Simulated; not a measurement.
Input and command of a calculation (plane waves; scalar-relativistic PAW potentials unless the input names others):

```yaml
crystal:
  lattice:
    - [-2.8112491405, 2.8112491405, 4.509682342]
    - [2.8112491405, -2.8112491405, 4.509682342]
    - [2.8112491405, 2.8112491405, -4.509682342]
  atoms:
    - { symbol: Ba, position: [0.75, 0.25, 0.5] }
    - { symbol: Ba, position: [0.25, 0.75, 0.5] }
    - { symbol: Cu, position: [0.0, 0.0, 0.0], spin: 0.68 }
    - { symbol: Te, position: [0.5, 0.5, 0.0] }
    - { symbol: O, position: [0.2173770817, 0.2880967953, 0.5054738771] }
    - { symbol: O, position: [0.2880967953, 0.7826229183, 0.0707197136] }
    - { symbol: O, position: [0.7826229183, 0.7119032047, 0.4945261229] }
    - { symbol: O, position: [0.7119032047, 0.2173770817, 0.9292802864] }
    - { symbol: O, position: [0.2853202971, 0.2853202971, 0.0] }
    - { symbol: O, position: [0.7146797029, 0.7146797029, 0.0] }
basis:
  ecutwfc: 420
kpoints:
  mp_grid: { grid: [1, 1, 1] }
hamiltonian:
  xc: pbe
  hubbard: { sites: [{ species: Cu, l: d, u_eff: 4.0 }] }
scf:
  occupations: { method: gaussian, width: 0.02 }
  max_iter: 75
output:
  forces: true
  eigenvalues: true
  stress: true
magnetization:
  spin_polarized: true
```

```bash
dft run input.yaml --threads 2 --pin off --max-ram 5120MiB --backend cpu --events-out ev --progress --plain --runs-dir out
```

Abridged log:
```
Basis set: ecut = 420 eV, 2767 PW (Γ), exchange–correlation on 90×90×90 points (8 copies of the dense FFT grid, shifted against one another)
Bands: 56, of which v1, the nominal top of the filled ones, is band 46 counted from 1 (45 counted from 0)
Symmetry: 8 space group operations
k-points: 1
SCF iter   1: F=—  HF=-28905.043830 eV  |F-HF|=—  |Δ(HF+E_count)|=         —  Δρ=4.09e-2 (↑3.37e-2 ↓4.09e-2) dr2=1.01e1  dr2_m=2.69e-1  M=1.000 μB ∫|m|=1.039 μB  β_m=0.30  ethr=3.10e-3  ⟨swp⟩=9.0  Hψ=577  notcnv=0
spin=Collinear: Resta preconditioning applied to the charge; magnetization (m = ρ↑ − ρ↓) channel mixes plain (no charge-response kernel on spin).
SCF iter   2: F=—  HF=-28903.729909 eV  |F-HF|=—  |Δ(HF+E_count)|=    1.31e0  Δρ=2.87e-2 (↑2.52e-2 ↓2.87e-2) dr2=5.30e0  dr2_m=1.00e-1  M=1.000 μB ∫|m|=1.062 μB  β_m=0.30  ethr=3.10e-3  ⟨swp⟩=3.0  Hψ=196  notcnv=0  defer=8
SCF iter   3: F=—  HF=-28902.424609 eV  |F-HF|=—  |Δ(HF+E_count)|=    1.31e0  Δρ=1.41e-2 (↑9.95e-3 ↓1.41e-2) dr2=7.03e-1  dr2_m=5.74e-2  M=1.000 μB ∫|m|=1.075 μB  β_m=0.30  ethr=3.10e-3  ⟨swp⟩=4.0  Hψ=211  notcnv=0  defer=8
SCF iter   4: F=—  HF=-28902.307876 eV  |F-HF|=—  |Δ(HF+E_count)|=   1.17e-1  Δρ=8.35e-3 (↑6.16e-3 ↓8.35e-3) dr2=2.62e-1  dr2_m=3.22e-2  M=1.000 μB ∫|m|=1.096 μB  β_m=1.00  ethr=7.73e-4  ⟨swp⟩=3.0  Hψ=196  notcnv=0  defer=8
SCF iter   5: F=—  HF=-28902.303862 eV  |F-HF|=—  |Δ(HF+E_count)|=   4.01e-3  Δρ=3.31e-3 (↑3.18e-3 ↓3.31e-3) dr2=9.42e-2  dr2_m=4.98e-4  M=1.000 μB ∫|m|=1.133 μB  β_m=1.00  ethr=2.88e-4  ⟨swp⟩=3.0  Hψ=214  notcnv=0  defer=8
SCF iter   6: F=—  HF=-28902.314401 eV  |F-HF|=—  |Δ(HF+E_count)|=   1.05e-2  Δρ=2.89e-3 (↑1.73e-3 ↓2.89e-3) dr2=1.43e-2  dr2_m=1.45e-3  M=1.000 μB ∫|m|=1.140 μB  β_m=0.30  ethr=1.04e-4  ⟨swp⟩=4.0  Hψ=199  notcnv=0  defer=8
SCF iter   7: F=—  HF=-28902.328015 eV  |F-HF|=—  |Δ(HF+E_count)|=   1.36e-2  Δρ=8.98e-4 (↑8.09e-4 ↓8.98e-4) dr2=2.36e-3  dr2_m=1.26e-4  M=1.000 μB ∫|m|=1.143 μB  β_m=1.00  ethr=1.57e-5  ⟨swp⟩=3.0  Hψ=212  notcnv=0  defer=8
SCF iter   8: F=—  HF=-28902.335810 eV  |F-HF|=—  |Δ(HF+E_count)|=   7.80e-3  Δρ=5.34e-4 (↑5.34e-4 ↓3.95e-4) dr2=6.77e-4  dr2_m=3.80e-5  M=1.000 μB ∫|m|=1.148 μB  β_m=1.00  ethr=2.60e-6  ⟨swp⟩=2.0  Hψ=204  notcnv=0  defer=8
   ...
SCF iter  14: F=—  HF=-28902.346964 eV  |F-HF|=—  |Δ(HF+E_count)|=   4.63e-4  Δρ=3.33e-4 (↑1.91e-4 ↓3.33e-4) dr2=2.68e-4  dr2_m=6.96e-6  M=1.000 μB ∫|m|=1.150 μB  β_m=0.30  ethr=9.50e-8  ⟨swp⟩=2.5  Hψ=209  notcnv=0  defer=8
Mixer restart at iter 14: flushing history
spin-set hold released at iteration 14 (site moments contracting): the magnetisation degrees of freedom join the quasi-Newton model from the next iteration; the mixer history was flushed
SCF iter  15: F=—  HF=-28902.347167 eV  |F-HF|=—  |Δ(HF+E_count)|=   2.03e-4  Δρ=1.49e-4 (↑7.30e-5 ↓1.49e-4) dr2=1.30e-5  dr2_m=1.42e-5  M=1.000 μB ∫|m|=1.151 μB  β_m=0.50  ethr=9.50e-8  ⟨swp⟩=2.5  Hψ=197  notcnv=0  defer=8
SCF iter  16: F=—  HF=-28902.347412 eV  |F-HF|=—  |Δ(HF+E_count)|=   2.45e-4  Δρ=1.70e-4 (↑1.14e-4 ↓1.70e-4) dr2=1.14e-5  dr2_m=2.48e-5  M=1.000 μB ∫|m|=1.151 μB  β_m=0.52  ethr=1.42e-8  ⟨swp⟩=3.0  Hψ=201  notcnv=0  defer=8
SCF iter  17: F=—  HF=-28902.347588 eV  |F-HF|=—  |Δ(HF+E_count)|=   1.77e-4  Δρ=3.04e-4 (↑3.49e-5 ↓3.04e-4) dr2=1.20e-4  dr2_m=2.74e-5  M=1.000 μB ∫|m|=1.151 μB  β_m=0.74  ethr=1.25e-8  ⟨swp⟩=2.5  Hψ=195  notcnv=0  defer=8
SCF iter  18: F=—  HF=-28902.347595 eV  |F-HF|=—  |Δ(HF+E_count)|=   6.40e-6  Δρ=3.21e-5 (↑2.80e-5 ↓3.21e-5) dr2=3.76e-6  dr2_m=5.31e-8  M=1.000 μB ∫|m|=1.150 μB  β_m=0.66  ethr=1.25e-8  ⟨swp⟩=3.0  Hψ=206  notcnv=0  defer=8
SCF iter  19: F=—  HF=-28902.347594 eV  |F-HF|=—  |Δ(HF+E_count)|=   4.73e-7  Δρ=1.93e-5 (↑1.01e-5 ↓1.93e-5) dr2=5.12e-7  dr2_m=7.53e-8  M=1.000 μB ∫|m|=1.150 μB  β_m=0.83  ethr=4.14e-9  ⟨swp⟩=2.0  Hψ=195  notcnv=0  defer=8
SCF iter  20: F=—  HF=-28902.347595 eV  |F-HF|=—  |Δ(HF+E_count)|=   3.47e-7  Δρ=7.86e-6 (↑5.04e-6 ↓7.86e-6) dr2=1.42e-7  dr2_m=8.18e-9  M=1.000 μB ∫|m|=1.150 μB  β_m=0.90  ethr=5.63e-10  ⟨swp⟩=2.0  Hψ=195  notcnv=0  defer=8
SCF iter  21: F=-28902.347595 eV  HF=-28902.347595 eV  |F-HF|=5.49e-8  |Δ(HF+E_count)|=  5.86e-10  Δρ=3.84e-6 (↑3.21e-6 ↓3.84e-6) dr2=6.00e-8  dr2_m=6.49e-10  M=1.000 μB ∫|m|=1.150 μB  ethr=1.10e-10  ⟨swp⟩=14.5  Hψ=617  notcnv=0
SCF 1 converged in 21 iterations: F = -28902.347595 eV  dr2 = 6.00e-8
SCF converged after 21 iterations
Magnetization: 1.0000 μB (46.0000 up, 45.0000 down)
Absolute magnetization: 1.1401 μB (∫|ρ↑−ρ↓|, with the PAW one-centre terms)
Spin contamination: 0.0018 ħ² per cell (⟨S²⟩ above its minimum at these occupations)
Per-site moments (μB) at R_I (Å): [(-0.00113253, 1.16654982), (-0.00113253, 1.16654982), (0.56380928, 0.83704039), (0.00261366, 0.79871324), (0.11224644, 0.81926326), (0.11224644, 0.81926326), (0.11224644, 0.81926326), (0.11224644, 0.81926326), (-0.01026866, 0.79871324), (-0.01026866, 0.79871324)]
Free energy (F): -28902.347595 eV
Harris-Foulkes:  -28902.347595 eV  (|F-HF|=5.49e-8)
Internal energy: -28902.347595 eV  (E = F + TS)
E sigma→0 (E₀):  -28902.347595 eV
Fermi energy:    10.648132 eV
--- Forces (eV/Å), atoms counted from 1 ---
  atom   1  Ba     0.00000000     0.00000000     0.00000000
  atom   2  Ba     0.00000000     0.00000000     0.00000000
  atom   3  Cu     0.00000000     0.00000000     0.00000000
  atom   4  Te     0.00000000     0.00000000     0.00000000
  atom   5  O      1.40328278    -0.89429299     0.00000000
  atom   6  O      0.89429299     1.40328278     0.00000000
  atom   7  O     -1.40328278     0.89429299     0.00000000
  atom   8  O     -0.89429299    -1.40328278     0.00000000
  atom   9  O      0.00000000     0.00000000     3.42416657
  atom  10  O      0.00000000     0.00000000    -3.42416657
--- Stress (GPa, compression-positive) ---
       12.418172       0.000017       0.000000
       -0.000017      12.418172       0.000000
        0.000000       0.000000      13.238440
  P = ⅓ Tr σ = 12.6916 GPa (126.916 kbar)
Occupation matrices written to <dir>
```

Question: Find the fault.

Answer: The fault is one k-point for a small cell (kpoints.mp_grid.grid: [10, 10, 10] → [1, 1, 1], the first being the value of the sound run). Setting it back cures it. The run converged all the same, with an energy at zero smearing 835 meV/atom above the reference's, pressure 12.69 GPa, largest force 3.424 eV/Å, gap on the mesh 1.64 eV, so convergence alone doesn't show that an input is right. A reference run on usual settings, whose relaxation ended at this geometry, converged, and the end of its own relaxation has pressure -0.01 GPa, largest force 0.004 eV/Å, gap on the mesh 0.45 eV.

It took 4 s on 2 threads of Arm Neoverse V1, on a shared host, peak memory 0.43 GiB.